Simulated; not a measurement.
Ta2O5:

```
CELL_PARAMETERS angstrom
3.67700 0.00000 0.00000
0.00000 3.89700 0.00000
0.00000 0.00000 6.21700
ATOMIC_POSITIONS crystal
Ta 0.00000 0.00000 0.00000
Ta 0.50000 0.00000 0.50000
O 0.00000 0.50000 0.00000
O 0.50000 0.00000 0.00000
O 0.50000 0.50000 0.50000
O 0.00000 0.00000 0.68100
O 0.00000 0.00000 0.31900
```

Base run:

| Item | Value |
| --- | --- |
| Program | unnamed code |
| Functional | PBE |
| Potentials or basis | built-in PAW |
| Cutoff | 420 eV (not typed: the program's choice for these potentials) |
| k mesh | 13 × 12 × 8 |
| Occupations | fermi-dirac, width 0.05 eV |
| Spin | no spin polarisation |

Its results: band gap on the k mesh 0.25 eV, indirect (least direct gap 0.42 eV); pressure 8.6 GPa; largest force 0.849 eV/Å.

**Question.** The run is repeated on the same cell with these changes: cutoff from 420 eV (not typed: the program's choice for these potentials) to 250 eV; k mesh from 13 × 12 × 8 to 7 × 7 × 5. What comes out?

**Answer.** Band gap on the k mesh 0.37 eV, indirect (least direct gap 0.55 eV); pressure 7.0 GPa; largest force 1.136 eV/Å.

Caveats: odd divisions of the mesh miss points on the zone boundary, where band edges often lie, so the gap on the mesh can be too wide; spin-orbit coupling is left out, which moves the levels of the heavy elements; the pressure holds a Pulay correction of +72.8 GPa for the finite cutoff (some runs); forces of over 1 eV/Å show positions far from the minimum, so gaps and moduli don't describe the material at rest (some runs); the cutoff lies under the one recommended for these potentials (some runs).

A k mesh can miss the band edges.

Timing: of two timed runs behind this (PBE single point; inputs of 7 atoms), the shorter took 1.3 s of wall time and the longer 9.5 s, on 4 threads of Intel Xeon Platinum 8259CL (Skylake/Cascade Lake). Launch command: `dft run input.yaml --threads 4 --pin off --max-ram 11264MiB --backend cpu --events-out ev --progress --plain --runs-dir out`. The hosts were shared, and the program was a development build.
